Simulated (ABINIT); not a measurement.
Crystal: Ta2Se.

```xyz
6
Lattice="3.3750 0.0000 0.0000 0.0000 3.3750 0.0000 0.0000 0.0000 9.8320" Properties=species:S:1:pos:R:3 pbc="T T T"
Ta    0.0000    1.6875    9.0690
Ta    1.6875    0.0000    0.7630
Ta    0.0000    1.6875    2.4059
Ta    1.6875    0.0000    7.4261
Se    0.0000    1.6875    6.2286
Se    1.6875    0.0000    3.6034
```

Base run:

```yaml
Program: ABINIT 10.8.3 (patched build)
Functional: LDA
Potentials_or_basis: PseudoDojo NC SR LDA v0.4.1 standard
Cutoff: 1088 eV
k_mesh: 6 × 6 × 2
Occupations: fermi-dirac, width 0.05 eV
Spin: no spin polarisation
```

Its results: band gap on the k mesh none (metal or under the smearing width); pressure -7.6 GPa; largest force 0.363 eV/Å.

Task: The run is repeated on the same cell with these changes: functional from LDA to PBEsol; potentials or basis from PseudoDojo NC SR LDA v0.4.1 standard to PseudoDojo NC SR PBEsol v0.4.1 standard; cutoff from 1088 eV to 1061 eV. What comes out?

Result: Band gap on the k mesh none (metal or under the smearing width); pressure -2.9 GPa; largest force 0.256 eV/Å.

Not every run made on this cell is shown here.

Wall times with 6 atoms in the input: PBEsol single point, 1.7 min; LDA single point, 1.8 min. They ran on 4 MPI ranks of Intel Xeon 6975P-C (Granite Rapids). Launch command: `mpirun --bind-to none -np 4 abinit run.abi > log 2>&1`. This isn't a like-for-like benchmark. The hosts were shared with other jobs, which can slow a run.
